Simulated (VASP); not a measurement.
The system is MgTe.

```
CELL_PARAMETERS angstrom
4.52000 0.00000 0.00000
-2.26000 3.91443 0.00000
0.00000 0.00000 7.33000
ATOMIC_POSITIONS crystal
Mg 0.33333 0.66667 0.00000
Mg 0.66667 0.33333 0.50000
Te 0.33333 0.66667 0.38500
Te 0.66667 0.33333 0.88500
```

```yaml
Program: VASP 6.6.1
Task: relaxation of cell and atoms
Functional: PBE
Potentials_or_basis: VASP PAW PBE potentials, release 64 (Mg, Te)
Cutoff: 520 eV
k_mesh: 7 × 7 × 4
Occupations: gaussian, width 0.1 eV
Spin: no spin polarisation
```

At the start: pressure 2.4 GPa; volume 32.42 Å³/atom.

Problem. How do energy, volume and symmetry change on relaxing?

Solution. Over 8 steps the energy falls by 17.9 meV/atom and the volume is 34.49 Å³/atom (+6.4 %); space group P6_3mc (No. 186, to 0.05 Å).

Step by step:
```csv
step,energy change (eV),largest force (eV/Å),pressure (GPa),volume (Å³)
1,0.0000,0.2351,2.40,129.69
2,-0.0667,0.0600,-0.29,139.03
3,-0.0676,0.0759,-0.04,138.00
4,-0.0687,0.0545,-0.01,137.88
5,-0.0700,0.0133,0.08,137.54
6,-0.0707,0.0113,0.05,137.67
7,-0.0714,0.0076,-0.04,137.97
8,-0.0714,0.0077,-0.02,137.96
```

Final structure:
```xyz
4
Lattice="4.6088 0.0000 0.0000 -2.3044 3.9913 0.0000 0.0000 0.0000 7.5001" Properties=species:S:1:pos:R:3 pbc="T T T"
Mg    0.0000    2.6609    0.0332
Mg    2.3044    1.3304    3.7832
Te    0.0000    2.6609    2.8544
Te    2.3044    1.3304    6.6044
```

Time and hardware: the PBE cell relaxation behind this (4 atoms in its input) took 65 s of wall time on one MPI rank of Intel Xeon 6975P-C (Granite Rapids). Launch command: `mpirun -np 1 vasp_std > vasp.out`. The host was shared with other jobs.
